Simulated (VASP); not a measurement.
Input of a VASP 6.6.1 run:

INCAR

```
PREC = Accurate
ENCUT = 600
EDIFF = 1E-6
ISMEAR = -1
SIGMA = 0.05
LREAL = F
LASPH = T
NELM = 80
ALGO = Normal
ISIF = 3
LWAVE = F
LCHARG = F
GGA = AM
IBRION = 2
NSW = 60
EDIFFG = -0.005
```

Contents of KPOINTS:

```
Automatic mesh
0
Gamma
  3 3 5
```

POSCAR

```
CaCl2
1.0
    6.4052384500      0.0000000000      0.0000000000
    0.0000000000      6.4052384500      0.0000000000
    0.0000000000      0.0000000000      4.1843254500
Ca Cl
2 4
Direct
    0.0000000000      0.0000000000      0.0000000000
    0.5000000000      0.5000000000      0.5000000000
    0.1967961300      0.8032038700      0.5000000000
    0.3032038700      0.3032038700      0.0000000000
    0.8032038700      0.1967961300      0.5000000000
    0.6967961300      0.6967961300      0.0000000000
```

Potentials or basis: VASP PAW PBE potentials, release 64 (Ca_sv, Cl).

Run with:

```bash
$ cat potpaw_PBE.64/Ca_sv/POTCAR potpaw_PBE.64/Cl/POTCAR > POTCAR
$ mpirun -np 1 vasp_std > vasp.out
```

Problem. Predict the space group after relaxing (to 0.05 Å).

Solution. P4_2/mnm (No. 136).

Problem. What does it give for the relaxed volume?

Solution. 28.56 Å³/atom.

The path:
```tsv
step	energy change (eV)	largest force (eV/Å)	pressure (GPa)	volume (Å³)
1	0.0000	0.0451	-0.12	171.67
2	-0.0008	0.0268	0.00	171.13
3	-0.0009	0.0142	0.08	170.77
4	-0.0009	0.0160	0.08	170.82
5	-0.0011	0.0092	0.05	171.06
6	-0.0011	0.0038	-0.02	171.49
7	-0.0012	0.0006	0.00	171.33
```

Caveat: the PAW data sets were made with another functional, which shifts forces and pressure a little.

The AM05 cell relaxation behind this (6 atoms in its input) took 5.1 min (wall time) on one MPI rank of AMD EPYC 7R43 (Zen 3). The host was shared with other jobs, which can slow a run.
